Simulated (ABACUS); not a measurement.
## VRu under changes of volume

One of the cells (13.547 Å³/atom); the others are scaled copies at fixed shape and fractional positions:

```
Ru V
1.0
     2.94400    0.00000    0.00000
     0.00000    2.94400    0.00000
     0.00000    0.00000    3.12600
Ru V
1 1
Direct
  0.00000 0.00000 0.00000
  0.50000 0.50000 0.50000
```

```yaml
Program: ABACUS 3.10.1
Functional: PBE
Potentials_or_basis: PseudoDojo NC SR 0.4.1 PBE standard
Cutoff: 1143 eV
Density_cutoff: 4572 eV
Basis: plane waves
k_mesh: 9 × 9 × 9
Occupations: fermi-dirac, width 0.05 eV
Spin: collinear spin, ferromagnetic start
Starting_moments: "[1.0, 2.0] μB"
```

| volume (Å³/atom) | energy over the lowest point (meV/atom) | pressure (GPa) | moment (μB per cell) |
| --- | --- | --- | --- |
| 12.734 | 52.35 | 19.1 | 0.00 |
| 13.005 | 24.76 | 13.0 | 0.52 |
| 13.276 | 7.63 | 7.1 | 0.58 |
| 13.547 | 0.00 | 1.9 | 0.62 |
| 13.818 | 0.85 | -2.9 | 0.66 |
| 14.089 | ? | ? | ? |
| 14.360 | 24.38 | -10.8 | 0.74 |

Q: What does the run at 14.089 Å³/atom give?

A: Energy over the lowest point 9.26 meV/atom; pressure -7.1 GPa; moment 0.70 μB per cell.

Worked out: A Birch-Murnaghan fit of order 3 (a polynomial in V^(-2/3)) to the other rows has its minimum at 13.65 Å³/atom with B0 = V·E''(V) = 241 GPa and B' = 4.6 at fixed shape and positions, which overstates the stiffness. It gives 9.22 meV/atom at 14.089 Å³/atom, against the run's 9.26, and -dE/dV = -7.0 GPa, against -7.1. The moment follows no smooth curve through the other rows.

Energies are extrapolated to zero smearing.

Cost: 7 timed runs behind this (PBE equation of state; inputs of 2 atoms) took 75 s to 2.9 min of wall time each (median 1.8 min), on 4 MPI ranks of Intel Xeon Platinum 8259CL (Skylake/Cascade Lake). Launch command: `OMP_NUM_THREADS=1 mpirun -np 4 abacus > log`. The hosts were shared with other jobs.
